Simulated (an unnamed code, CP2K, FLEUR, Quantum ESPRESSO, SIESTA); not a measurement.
MgBr2: 5 runs at one level of theory

```
Br Mg
1.0
     3.81000    0.00000    0.00000
    -1.90500    3.29956    0.00000
     0.00000    0.00000    6.26000
Br Mg
2 1
Cartesian
  1.9050 1.0999 4.6950
  0.0000 2.1997 1.5650
  0.0000 0.0000 0.0000
```

Alike in all runs: task band structure; functional LDA; k mesh 8 × 8 × 5; occupations fermi-dirac, width 0.05 eV; no spin polarisation; no spin-orbit coupling. LDA stands for any of its common fits. Pressure is positive in compression and, in plane waves, holds the error of the finite cutoff. Gaps are the smaller of the mesh's and the band path's.

```tsv
program and potentials	plane-wave cutoff (eV)	notes	band gap (eV)	pressure (GPa)	largest force (eV/Å)
Quantum ESPRESSO, GBRV 1.5 LDA	612	-	3.93	-2.68	0.489
FLEUR, all-electron, FLAPW	-	-	3.94	-	-
CP2K, GTH_POTENTIALS Br GTH-PADE-q7, Mg GTH-PADE-q10; TZVP-MOLOPT-PBE-GTH basis	-	atomic basis	3.83	-1.62	0.265
SIESTA, files PseudoDojo sr-lda-0.4.1-standard, DZP (energy shift 0.003 Ry; two zetas on semicore shells)	-	atomic basis	4.15	-1.37	0.184
unnamed code, all-electron LAPW, scalar-relativistic	-	-	3.94	-2.62	0.492
```

Force on atom 1 (Br), eV/Å:

| program and potentials | x | y | z |
| --- | --- | --- | --- |
| Quantum ESPRESSO, GBRV 1.5 LDA | 0.000 | 0.000 | 0.489 |
| CP2K, GTH_POTENTIALS Br GTH-PADE-q7, Mg GTH-PADE-q10; TZVP-MOLOPT-PBE-GTH basis | 0.000 | 0.000 | 0.265 |
| SIESTA, files PseudoDojo sr-lda-0.4.1-standard, DZP (energy shift 0.003 Ry; two zetas on semicore shells) | 0.000 | 0.000 | 0.184 |
| unnamed code, all-electron LAPW, scalar-relativistic | 0.000 | 0.000 | 0.492 |

The band gap spans 3.83 (CP2K, GTH_POTENTIALS Br GTH-PADE-q7, Mg GTH-PADE-q10; TZVP-MOLOPT-PBE-GTH basis) to 4.15 eV (SIESTA, files PseudoDojo sr-lda-0.4.1-standard, DZP (energy shift 0.003 Ry; two zetas on semicore shells)), with all-electron results at 3.94. The pressure spans -2.68 (Quantum ESPRESSO, GBRV 1.5 LDA) to -1.37 GPa (SIESTA, files PseudoDojo sr-lda-0.4.1-standard, DZP (energy shift 0.003 Ry; two zetas on semicore shells)), with all-electron results at -2.62. Spin-orbit coupling, left out here, moves the band edges of heavy atoms. Rows in atomic bases carry the error of their basis and grid, which can be large.

Differences between rows come from potentials, basis sets and numerical settings, since the functional is the same but for its coding. Runs on potential files found faulty are left out.

Wall times with 3 atoms in the input: LDA band structure in the unnamed code, 5.8 s on 2 threads. The hosts were shared with other jobs. The unnamed code was a development build. Quantum ESPRESSO was version 7.5.
